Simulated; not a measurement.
## Compressing KAu5: a fit and a missing row

KAu5, P6/mmm, a = 5.821 Å, c = 4.524 Å. The structure is a COD entry; whether it is the stable form wasn't checked. The program: PBE, PAW, 420 eV, Γ-centred 9×9×8 mesh on 6 atoms, Gaussian smearing 0.10 eV; no spin polarisation. Shape and atoms are relaxed at each volume; pressure is positive in compression.

| V (Å³/atom) | P (GPa) |
| --- | --- |
| 19.472 | ? |
| 20.136 | 9.34 |
| 20.800 | 5.51 |
| 21.464 | 2.44 |
| 22.127 | -0.01 |
| 22.791 | -1.85 |
| 23.455 | -3.37 |
| 24.340 | -4.89 |

**Question.** Take V0 = 22.127 Å³/atom, count pressures from its P0 = -0.01 GPa, fit the third-order Birch–Murnaghan form to the other rows, and predict the missing pressure.

**Answer.** With the Eulerian strain f = ½[(V0/V)^(2/3) − 1] and y = (P − P0)/[3f(1 + 2f)^(5/2)], the form is the line y = B0 + 1.5 B0 (B0′ − 4) f. Rows (f, y): 0.03244, 82.1; 0.02105, 78.8; 0.01024, 75.8; -0.00976, 66.0; -0.01906, 64.8; -0.03079, 61.9. Means f = 0.0006867, y = 71.567; Σ(Δf)² = 0.003004, ΣΔfΔy = 1.018; the slope is their ratio. y = 71.33 + 339.0 f GPa, so B0 = 71.3 GPa and B0′ = 4 + 2 × (339.0)/(3 × 71.33) = 7.17. At V = 19.472, f = 0.04448, y = 86.41 and P = 14.26 GPa. The run gave 14.04 GPa, so the fit is 0.22 GPa too high, 1.2 % of the span of the series, against an rms of 0.05 GPa on the fitted rows. The row lies outside the fitted range. A fourth-order term fitted to the same rows gives P = 14.46 GPa at this row's volume (the line 14.26, the run 14.04), no gain.

Spin–orbit coupling is left out, which can shift energies with elements as heavy as these.

Wall-clock times with 6 atoms in the input, where recorded: PBE fixed-volume relaxation (7 runs), 79 s to 2 min each on one thread (processor not recorded); PBE cell relaxation, 2.7 min on one thread of Arm Neoverse V2. Launch command of the longest: `dft run input.yaml --threads 1 --pin off --max-ram 2560MiB --backend cpu --events-out ev --progress --plain --runs-dir out`. Each time covers all that its run computed. Some hosts were shared, and the program was a development build.
